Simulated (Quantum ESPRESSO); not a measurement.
# InTe (Fm-3m) in Quantum ESPRESSO: settings compared

The runs below take InTe through band structure, with AM05, r2SCAN, SCAN.

Program: Quantum ESPRESSO 7.5. These are calculated values, not measurements. Logs are shortened: lines on timing, memory, paths and dates and some standing lists are left out, and cuts for length are marked.

## 1. The structure

Symmetry: Fm-3m, No. 225, cubic system. The conventional cell has a = 6.160 Å, b = 6.160 Å, c = 6.160 Å, α = 90.00°, β = 90.00°, γ = 90.00°. Te (site symmetry m-3m) is surrounded by 6 In at 3.08 Å. In (site symmetry m-3m) has 6 Te at 3.08 Å as nearest neighbours.

## 2. Band structure, AM05

File pw.in:

```
&CONTROL
  calculation = 'scf'
  prefix = 'pwscf'
  outdir = './tmp'
  pseudo_dir = './pseudo'
  tprnfor = .true.
  tstress = .true.
  disk_io = 'low'
/
&SYSTEM
  ibrav = 0
  A = 4.35577777
  nat = 2
  ntyp = 2
  ecutwfc = 70
  nbnd = 22
  input_dft = 'XC-000I-000I-120L-135L-000I-000I'
  occupations = 'smearing'
  smearing = 'fd'
  degauss = 0.00367493
/
&ELECTRONS
  conv_thr = 4d-10
  electron_maxstep = 120
  mixing_beta = 0.5
/
ATOMIC_SPECIES
Te   127.6000 Te_ONCV_PBE-1.2.upf
In   114.8180 In_ONCV_PBE-1.2.upf
CELL_PARAMETERS alat
   0.0000000000    0.7071067815    0.7071067815
   0.7071067815    0.0000000000    0.7071067815
   0.7071067815    0.7071067815    0.0000000000
ATOMIC_POSITIONS alat
Te     0.7071067815    0.7071067815    0.7071067815
In     0.0000000000    0.0000000000    0.0000000000
K_POINTS automatic
8 8 8 0 0 0
```

File bands.in:

```
&CONTROL
  calculation = 'bands'
  prefix = 'pwscf'
  outdir = './tmp'
  pseudo_dir = './pseudo'
  disk_io = 'low'
  verbosity = 'high'
/
&SYSTEM
  ibrav = 0
  A = 4.35577777
  nat = 2
  ntyp = 2
  ecutwfc = 70
  nbnd = 22
  input_dft = 'XC-000I-000I-120L-135L-000I-000I'
  occupations = 'smearing'
  smearing = 'fd'
  degauss = 0.00367493
/
&ELECTRONS
  conv_thr = 1d-08
  electron_maxstep = 120
  mixing_beta = 0.5
  diago_full_acc = .true.
  startingwfc = 'random'
/
ATOMIC_SPECIES
Te   127.6000 Te_ONCV_PBE-1.2.upf
In   114.8180 In_ONCV_PBE-1.2.upf
CELL_PARAMETERS alat
   0.0000000000    0.7071067815    0.7071067815
   0.7071067815    0.0000000000    0.7071067815
   0.7071067815    0.7071067815    0.0000000000
ATOMIC_POSITIONS alat
Te     0.7071067815    0.7071067815    0.7071067815
In     0.0000000000    0.0000000000    0.0000000000
K_POINTS crystal
60
 0.0000000000  0.0000000000  0.0000000000 1
 0.0625000000  0.0000000000  0.0625000000 1
 0.1250000000  0.0000000000  0.1250000000 1
 0.1875000000  0.0000000000  0.1875000000 1
 0.2500000000  0.0000000000  0.2500000000 1
 0.3125000000  0.0000000000  0.3125000000 1
 0.3750000000  0.0000000000  0.3750000000 1
 0.4375000000  0.0000000000  0.4375000000 1
 0.5000000000  0.0000000000  0.5000000000 1
 0.5000000000  0.0625000000  0.5625000000 1
 0.5000000000  0.1250000000  0.6250000000 1
 0.5000000000  0.1875000000  0.6875000000 1
 0.5000000000  0.2500000000  0.7500000000 1
 0.4375000000  0.3125000000  0.7500000000 1
 0.3750000000  0.3750000000  0.7500000000 1
 0.3375000000  0.3375000000  0.6750000000 1
 0.3000000000  0.3000000000  0.6000000000 1
 0.2625000000  0.2625000000  0.5250000000 1
 0.2250000000  0.2250000000  0.4500000000 1
 0.1875000000  0.1875000000  0.3750000000 1
 0.1500000000  0.1500000000  0.3000000000 1
 0.1125000000  0.1125000000  0.2250000000 1
 0.0750000000  0.0750000000  0.1500000000 1
 0.0375000000  0.0375000000  0.0750000000 1
 0.0000000000  0.0000000000  0.0000000000 1
 0.0625000000  0.0625000000  0.0625000000 1
 0.1250000000  0.1250000000  0.1250000000 1
 0.1875000000  0.1875000000  0.1875000000 1
 0.2500000000  0.2500000000  0.2500000000 1
 0.3125000000  0.3125000000  0.3125000000 1
 0.3750000000  0.3750000000  0.3750000000 1
 0.4375000000  0.4375000000  0.4375000000 1
 0.5000000000  0.5000000000  0.5000000000 1
 0.5250000000  0.4500000000  0.5250000000 1
 0.5500000000  0.4000000000  0.5500000000 1
 0.5750000000  0.3500000000  0.5750000000 1
 0.6000000000  0.3000000000  0.6000000000 1
 0.6250000000  0.2500000000  0.6250000000 1
 0.5833333333  0.2500000000  0.6666666667 1
 0.5416666667  0.2500000000  0.7083333333 1
 0.5000000000  0.2500000000  0.7500000000 1
 0.5000000000  0.2857142857  0.7142857143 1
 0.5000000000  0.3214285714  0.6785714286 1
 0.5000000000  0.3571428571  0.6428571429 1
 0.5000000000  0.3928571429  0.6071428571 1
 0.5000000000  0.4285714286  0.5714285714 1
 0.5000000000  0.4642857143  0.5357142857 1
 0.5000000000  0.5000000000  0.5000000000 1
 0.4821428571  0.4821428571  0.5357142857 1
 0.4642857143  0.4642857143  0.5714285714 1
 0.4464285714  0.4464285714  0.6071428571 1
 0.4285714286  0.4285714286  0.6428571429 1
 0.4107142857  0.4107142857  0.6785714286 1
 0.3928571429  0.3928571429  0.7142857143 1
 0.3750000000  0.3750000000  0.7500000000 1
 0.6250000000  0.2500000000  0.6250000000 1
 0.5937500000  0.1875000000  0.5937500000 1
 0.5625000000  0.1250000000  0.5625000000 1
 0.5312500000  0.0625000000  0.5312500000 1
 0.5000000000  0.0000000000  0.5000000000 1
```

Potentials or basis: SG15 PBE 1.2.

Run with:

```bash
$ OMP_NUM_THREADS=1 pw.x -in pw.in > pw.out
$ OMP_NUM_THREADS=1 pw.x -in bands.in > bands.out
```

pw.out:

```text
This program is part of the open-source Quantum ESPRESSO suite
     for quantum simulation of materials; please cite
         "P. Giannozzi et al., J. Phys.:Condens. Matter 21 395502 (2009);
         "P. Giannozzi et al., J. Phys.:Condens. Matter 29 465901 (2017);
         "P. Giannozzi et al., J. Chem. Phys. 152 154105 (2020);
     in publications or presentations arising from this work. More details at

     IMPORTANT: XC functional enforced from input :
     Exchange-correlation= XC-000I-000I-120L-135L-000I-000I
                           (   0   0 120 135   0   0   0)
     Any further DFT definition will be discarded
     Please, verify this is what you really want

     Message from routine setup:
     using ibrav=0 with symmetry is DISCOURAGED, use correct ibrav instead

     G-vector sticks info
     --------------------
     sticks:   dense  smooth     PW     G-vecs:    dense   smooth      PW
     Sum        1285    1285    379                30923    30923    4957

     Using Slab Decomposition

     bravais-lattice index     =            0
     lattice parameter (alat)  =       8.2312  a.u.
     unit-cell volume          =     394.3472 (a.u.)^3
     number of atoms/cell      =            2
     number of atomic types    =            2
     number of electrons       =        29.00
     number of Kohn-Sham states=           22
     kinetic-energy cutoff     =      70.0000  Ry
     charge density cutoff     =     280.0000  Ry
     scf convergence threshold =      4.0E-10
     mixing beta               =       0.5000
     number of iterations used =            8  plain     mixing
     Exchange-correlation= XC-000I-000I-120L-135L-000I-000I
                           (   0   0 120 135   0   0   0)

     celldm(1)=   8.231227  celldm(2)=   0.000000  celldm(3)=   0.000000
     celldm(4)=   0.000000  celldm(5)=   0.000000  celldm(6)=   0.000000

     crystal axes: (cart. coord. in units of alat)
               a(1) = (   0.000000   0.707107   0.707107 )
               a(2) = (   0.707107   0.000000   0.707107 )
               a(3) = (   0.707107   0.707107   0.000000 )

     reciprocal axes: (cart. coord. in units 2 pi/alat)
               b(1) = ( -0.707107  0.707107  0.707107 )
               b(2) = (  0.707107 -0.707107  0.707107 )
               b(3) = (  0.707107  0.707107 -0.707107 )

     PseudoPot. # 1 for Te read from file:
     Te_ONCV_PBE-1.2.upf
     Pseudo is Norm-conserving, Zval = 16.0
     Generated using ONCVPSP code by D. R. Hamann
     Using radial grid of  602 points,  6 beta functions with:
                l(1) =   0
                l(2) =   0
                l(3) =   1
                l(4) =   1
                l(5) =   2
                l(6) =   2

     PseudoPot. # 2 for In read from file:
     In_ONCV_PBE-1.2.upf
     Pseudo is Norm-conserving, Zval = 13.0
     Generated using ONCVPSP code by D. R. Hamann
     Using radial grid of  602 points,  6 beta functions with:
                l(1) =   0
                l(2) =   0
                l(3) =   1
                l(4) =   1
                l(5) =   2
                l(6) =   2

     atomic species   valence    mass     pseudopotential
     Te               16.00   127.60000     Te( 1.00)
     In               13.00   114.81800     In( 1.00)

     48 Sym. Ops., with inversion, found

   Cartesian axes

     site n.     atom                  positions (alat units)
         1        Te     tau(   1) = (   0.7071068   0.7071068   0.7071068  )
         2        In     tau(   2) = (   0.0000000   0.0000000   0.0000000  )

     number of k points=    29  Fermi-Dirac smearing, width (Ry)=  0.0037
                       cart. coord. in units 2pi/alat
        k(    1) = (   0.0000000   0.0000000   0.0000000), wk =   0.0039062
        k(    2) = (   0.0883883   0.0883883  -0.0883883), wk =   0.0312500
        k(    3) = (   0.1767767   0.1767767  -0.1767767), wk =   0.0312500
        k(    4) = (   0.2651650   0.2651650  -0.2651650), wk =   0.0312500
        k(    5) = (  -0.3535534  -0.3535534   0.3535534), wk =   0.0156250
        k(    6) = (   0.1767767   0.0000000   0.0000000), wk =   0.0234375
[... 21 lines left out ...]
        k(   28) = (  -0.7071068   0.1767767   0.0000000), wk =   0.0468750
        k(   29) = (  -0.7071068   0.3535534   0.0000000), wk =   0.0234375

     Dense  grid:    30923 G-vectors     FFT dimensions: (  45,  45,  45)

     WARNING: libxc functional with ID  120 depends
      on external parameters: check the user_guide of
      QE if you need to modify them or to check their
      default values.

     WARNING: libxc functional with ID  135 depends
      on external parameters: check the user_guide of
      QE if you need to modify them or to check their
      default values.

     Initial potential from superposition of free atoms

     starting charge      28.8566, renormalised to      29.0000
     Starting wfcs are random

     Self-consistent Calculation

     iteration #  1     ecut=    70.00 Ry     beta= 0.50
     Davidson diagonalization with overlap
     ethr =  1.00E-02,  avg # of iterations =  9.1

     Threshold (ethr) on eigenvalues was too large:
     Diagonalizing with lowered threshold

     Davidson diagonalization with overlap
     ethr =  1.47E-04,  avg # of iterations =  5.1

     total energy              =    -278.80644509 Ry
     estimated scf accuracy    <       0.02981820 Ry
[... 43 lines left out ...]
     iteration #  8     ecut=    70.00 Ry     beta= 0.50
     Davidson diagonalization with overlap
     ethr =  2.46E-11,  avg # of iterations =  2.0

     End of self-consistent calculation

          k = 0.0000 0.0000 0.0000 (  3839 PWs)   bands (ev):

   -25.8232 -25.8232 -25.8213 -25.8213 -25.8213  -3.5737  -3.5737  -3.5522
    -3.5522  -3.5522  -1.7055   8.7032   9.2951   9.2951   9.2951  16.2820
    16.2820  16.2820  16.4821  16.4821  16.4821  18.2123

          k = 0.0884 0.0884-0.0884 (  3864 PWs)   bands (ev):
[... 19 lines left out ...]
   -25.8231 -25.8231 -25.8208 -25.8202 -25.8202  -3.6090  -3.6090  -3.5547
    -3.5233  -3.5233  -0.5246   3.9218   9.5496   9.5496  12.0366  12.8672
    12.8672  13.0697  19.6499  20.7786  20.7786  21.4220

          k = 0.1768 0.0000 0.0000 (  3871 PWs)   bands (ev):

   -25.8232 -25.8231 -25.8214 -25.8210 -25.8210  -3.5910  -3.5710  -3.5550
    -3.5465  -3.5465  -1.5276   7.2953   8.9959   8.9959  11.0565  14.0779
    15.5621  16.0160  16.0160  17.7234  17.7234  19.2270

          k = 0.2652 0.0884-0.0884 (  3898 PWs)   bands (ev):
[... 25 lines left out ...]
   -25.8231 -25.8230 -25.8210 -25.8207 -25.8205  -3.6029  -3.6007  -3.5513
    -3.5363  -3.5332  -0.9530   5.2348   8.3101   9.7004  12.2604  12.8350
    13.3326  15.3683  17.4254  17.6560  19.9681  21.3628

          k = 0.0000-0.1768 0.1768 (  3885 PWs)   bands (ev):

   -25.8231 -25.8231 -25.8212 -25.8210 -25.8208  -3.5896  -3.5838  -3.5526
    -3.5453  -3.5411  -1.3644   6.4204   8.6642   9.6173  11.4864  13.9921
    14.1564  15.3723  16.8916  17.2142  18.2916  19.8866

          k = 0.3536 0.0000 0.0000 (  3928 PWs)   bands (ev):

   -25.8233 -25.8228 -25.8216 -25.8204 -25.8204  -3.6563  -3.5644  -3.5618
    -3.5317  -3.5317  -0.9975   6.2078   8.3711   8.3711  10.2348  14.5299
    14.6280  16.4738  16.4738  19.7984  19.8534  19.8534

          k = 0.4419 0.0884-0.0884 (  3912 PWs)   bands (ev):
[... 13 lines left out ...]
   -25.8233 -25.8228 -25.8207 -25.8203 -25.8201  -3.6767  -3.5943  -3.5458
    -3.5330  -3.5209  -0.1966   4.5513   6.9657   8.8025  10.5165  14.2798
    14.3559  16.6937  17.9003  19.3263  19.4774  22.7787

          k = 0.0000-0.3536 0.3536 (  3891 PWs)   bands (ev):

   -25.8232 -25.8229 -25.8207 -25.8204 -25.8204  -3.6385  -3.6019  -3.5442
    -3.5357  -3.5293  -0.5340   4.8418   7.2668   9.3862  11.4281  13.5305
    13.6363  15.9638  18.1326  18.7786  20.1505  21.2560

          k = 0.5303 0.0000 0.0000 (  3928 PWs)   bands (ev):

   -25.8236 -25.8226 -25.8217 -25.8198 -25.8198  -3.7430  -3.5687  -3.5578
    -3.5154  -3.5154  -0.2759   5.6913   7.8404   7.8404   7.9669  13.8900
    17.3397  17.3397  17.4127  20.7248  22.1530  22.3711

          k =-0.0884-0.6187 0.6187 (  3917 PWs)   bands (ev):

   -25.8237 -25.8225 -25.8216 -25.8197 -25.8196  -3.7586  -3.5667  -3.5623
    -3.5137  -3.5112   0.0049   5.5184   6.5485   7.8280   8.5759  14.1282
    16.9194  17.1413  18.3609  21.7546  22.0175  22.2686

          k = 0.0000-0.5303 0.5303 (  3907 PWs)   bands (ev):

   -25.8235 -25.8226 -25.8212 -25.8199 -25.8198  -3.7316  -3.5768  -3.5568
    -3.5219  -3.5142   0.0412   5.1794   6.0859   8.1719   9.4893  14.9510
    15.6901  16.7592  17.7149  20.2262  21.0037  23.1995

          k =-0.7071 0.0000 0.0000 (  3892 PWs)   bands (ev):

   -25.8238 -25.8224 -25.8218 -25.8195 -25.8195  -3.7828  -3.5715  -3.5550
    -3.5081  -3.5081   0.1134   5.6463   6.9109   7.6403   7.6403  13.6757
    17.8623  17.8623  19.0095  21.5510  23.1027  23.1492

          k = 0.3536 0.1768 0.0000 (  3893 PWs)   bands (ev):

   -25.8232 -25.8229 -25.8213 -25.8204 -25.8204  -3.6420  -3.5794  -3.5560
    -3.5320  -3.5312  -0.8791   5.5254   7.9948   9.0738  10.9442  13.8470
    14.8109  15.0751  16.9117  19.1461  20.3149  20.5355

          k =-0.2652-0.4419 0.6187 (  3896 PWs)   bands (ev):
[... 19 lines left out ...]
   -25.8234 -25.8226 -25.8210 -25.8202 -25.8197  -3.7209  -3.5816  -3.5523
    -3.5298  -3.5118  -0.0037   5.0414   6.6147   7.3753  10.5255  14.0981
    15.5206  17.1003  17.9145  19.4274  22.0962  22.6687

          k = 0.0000-0.3536 0.5303 (  3894 PWs)   bands (ev):

   -25.8233 -25.8227 -25.8206 -25.8206 -25.8198  -3.6967  -3.5900  -3.5415
    -3.5399  -3.5157  -0.1050   4.8571   6.6843   7.8368  11.1812  13.2738
    16.0645  16.2667  18.3001  18.6507  20.9682  22.2137

          k =-0.7071 0.1768 0.0000 (  3908 PWs)   bands (ev):

   -25.8236 -25.8225 -25.8215 -25.8199 -25.8195  -3.7578  -3.5672  -3.5632
    -3.5185  -3.5081   0.1041   5.8669   5.8774   7.2356   9.3950  14.4455
    15.7450  18.1686  18.1770  20.7076  22.4865  23.1570

          k =-0.7071 0.3536 0.0000 (  3884 PWs)   bands (ev):

   -25.8234 -25.8226 -25.8207 -25.8207 -25.8195  -3.7283  -3.5837  -3.5419
    -3.5419  -3.5081   0.0945   5.4196   6.4701   6.4701  11.2612  13.4985
    16.2445  16.2445  19.1062  19.1062  22.8907  23.2174

     the Fermi energy is    11.0273 ev

!    total energy              =    -278.81158329 Ry
     estimated scf accuracy    <          3.6E-11 Ry
     smearing contrib. (-TS)   =      -0.00079710 Ry
     internal energy E=F+TS    =    -278.81078618 Ry

     The total energy is F=E-TS. E is the sum of the following terms:
     one-electron contribution =    -105.07156019 Ry
     hartree contribution      =      64.48133541 Ry
     xc contribution           =     -31.88480890 Ry
     ewald contribution        =    -206.33575251 Ry

     convergence has been achieved in   8 iterations

     Forces acting on atoms (cartesian axes, Ry/au):

     atom    1 type  1   force =    -0.00000000    0.00000000   -0.00000000
     atom    2 type  2   force =     0.00000000   -0.00000000    0.00000000

     Total force =     0.000000     Total SCF correction =     0.000000

     Computing stress (Cartesian axis) and pressure

          total   stress  (Ry/bohr**3)                   (kbar)     P=        5.01
   0.00003407   0.00000000   0.00000000            5.01        0.00        0.00
   0.00000000   0.00003407   0.00000000            0.00        5.01        0.00
   0.00000000   0.00000000   0.00003407            0.00        0.00        5.01

=------------------------------------------------------------------------------=
   JOB DONE.
=------------------------------------------------------------------------------=
```

It took 84 s on 1 thread of AMD EPYC 7B13 (Zen 3), shared host; peak memory 0.1 GiB.

Results:

```
Free energy            : -3793.4248 eV
Pressure               : 0.5 GPa
Band gap on the k mesh : none (metal or under the smearing width)
```

Levels at the corners of the path, in eV from the Fermi level:
| point | band 12 | band 13 | band 14 | band 15 | band 16 | band 17 | band 18 | band 19 |
| --- | --- | --- | --- | --- | --- | --- | --- | --- |
| Γ | -2.32 | -1.73 | -1.73 | -1.73 | 5.25 | 5.25 | 5.25 | 5.45 |
| X | -5.38 | -4.12 | -3.39 | -3.39 | 2.65 | 6.84 | 6.84 | 7.98 |
| W | -5.61 | -4.56 | -4.56 | 0.23 | 2.47 | 5.22 | 5.22 | 8.08 |
| K | -5.85 | -4.94 | -2.86 | -1.54 | 3.92 | 4.66 | 5.73 | 6.69 |
| Γ | -2.32 | -1.73 | -1.73 | -1.73 | 5.25 | 5.25 | 5.25 | 5.45 |
| L | -7.11 | -1.48 | -1.48 | 1.01 | 1.84 | 1.84 | 2.04 | 8.62 |
| U | -5.85 | -4.94 | -2.86 | -1.54 | 3.92 | 4.66 | 5.73 | 6.69 |
| W | -5.61 | -4.56 | -4.56 | 0.23 | 2.47 | 5.22 | 5.22 | 8.08 |
| L | -7.11 | -1.48 | -1.48 | 1.01 | 1.84 | 1.84 | 2.04 | 8.62 |
| K | -5.85 | -4.94 | -2.86 | -1.54 | 3.92 | 4.66 | 5.73 | 6.69 |
| U | -5.85 | -4.94 | -2.86 | -1.54 | 3.92 | 4.66 | 5.73 | 6.69 |
| X | -5.38 | -4.12 | -3.39 | -3.39 | 2.65 | 6.84 | 6.84 | 7.98 |

Caveat: the potentials were made for another functional, which shifts forces and pressure; spin-orbit coupling is left out, which moves the levels of the heavy elements.

## 3. Band structure, r2SCAN

pw.in, as its differences from that of step 2:

```diff
@@ -16,3 +16,3 @@
   nbnd = 22
-  input_dft = 'XC-000I-000I-120L-135L-000I-000I'
+  input_dft = 'r2scan'
   occupations = 'smearing'
@@ -20,5 +20,6 @@
   degauss = 0.00367493
+  nosym = .true.
 /
 &ELECTRONS
-  conv_thr = 4d-10
+  conv_thr = 1d-08
   electron_maxstep = 120
@@ -37,2 +38,2 @@
 K_POINTS automatic
-8 8 8 0 0 0
+6 6 6 0 0 0
```

File pp_density.in:

```
&INPUTPP
  prefix = 'pwscf'
  outdir = './tmp'
  filplot = 'density.dat'
  plot_num = 0
/
&PLOT
  nfile = 1
  filepp(1) = 'density.dat'
  iflag = 3
  output_format = 6
  fileout = 'density.cube'
/
```

File pp_potential.in:

```
&INPUTPP
  prefix = 'pwscf'
  outdir = './tmp'
  filplot = 'potential.dat'
  plot_num = 11
/
&PLOT
  nfile = 1
  filepp(1) = 'potential.dat'
  iflag = 3
  output_format = 6
  fileout = 'potential.cube'
/
```

File pp_elf.in:

```
&INPUTPP
  prefix = 'pwscf'
  outdir = './tmp'
  filplot = 'elf.dat'
  plot_num = 8
/
&PLOT
  nfile = 1
  filepp(1) = 'elf.dat'
  iflag = 3
  output_format = 6
  fileout = 'elf.cube'
/
```

bands.in, as its differences from that of step 2:

```diff
@@ -15,3 +15,3 @@
   nbnd = 22
-  input_dft = 'XC-000I-000I-120L-135L-000I-000I'
+  input_dft = 'r2scan'
   occupations = 'smearing'
@@ -19,2 +19,3 @@
   degauss = 0.00367493
+  nosym = .true.
 /
```

Potentials or basis: SG15 PBE 1.2.

Run with:

```bash
$ OMP_NUM_THREADS=1 pw.x -in pw.in > pw.out
$ OMP_NUM_THREADS=1 pp.x -in pp_density.in > pp_density.out
$ OMP_NUM_THREADS=1 pp.x -in pp_potential.in > pp_potential.out
$ OMP_NUM_THREADS=1 pp.x -in pp_elf.in > pp_elf.out
$ OMP_NUM_THREADS=1 pw.x -in bands.in > bands.out
```

Run time: 8.9 min. Hardware: 1 thread of AMD EPYC 7B13 (Zen 3), shared host; peak memory 0.21 GiB.

It converged, with:

* Free energy: -3779.2692 eV
* Pressure: 0.5 GPa
* Band gap on the k mesh: none (metal or under the smearing width)

Levels at the corners of the path, in eV from the Fermi level:
```csv
point,band 12,band 13,band 14,band 15,band 16,band 17,band 18,band 19
Γ,-2.24,-1.63,-1.63,-1.63,5.82,5.82,5.82,6.49
X,-5.23,-4.09,-3.26,-3.26,3.57,7.43,7.43,8.69
W,-5.60,-4.40,-4.40,0.41,3.01,6.09,6.09,8.81
K,-5.83,-4.78,-2.70,-1.32,4.68,5.23,6.46,7.44
Γ,-2.24,-1.63,-1.63,-1.63,5.82,5.82,5.82,6.49
L,-7.12,-1.30,-1.30,1.64,2.28,2.38,2.38,9.62
U,-5.83,-4.78,-2.70,-1.32,4.68,5.23,6.46,7.44
W,-5.60,-4.40,-4.40,0.41,3.01,6.09,6.09,8.81
L,-7.12,-1.30,-1.30,1.64,2.28,2.38,2.38,9.62
K,-5.83,-4.78,-2.70,-1.32,4.68,5.23,6.46,7.44
U,-5.83,-4.78,-2.70,-1.32,4.68,5.23,6.46,7.44
X,-5.23,-4.09,-3.26,-3.26,3.57,7.43,7.43,8.69
```

Caveat: the k mesh is coarse; the potentials were made for another functional, which shifts forces and pressure; some levels on the path didn't converge; spin-orbit coupling is left out, which moves the levels of the heavy elements.

(Part 1 of 2 ends here.)
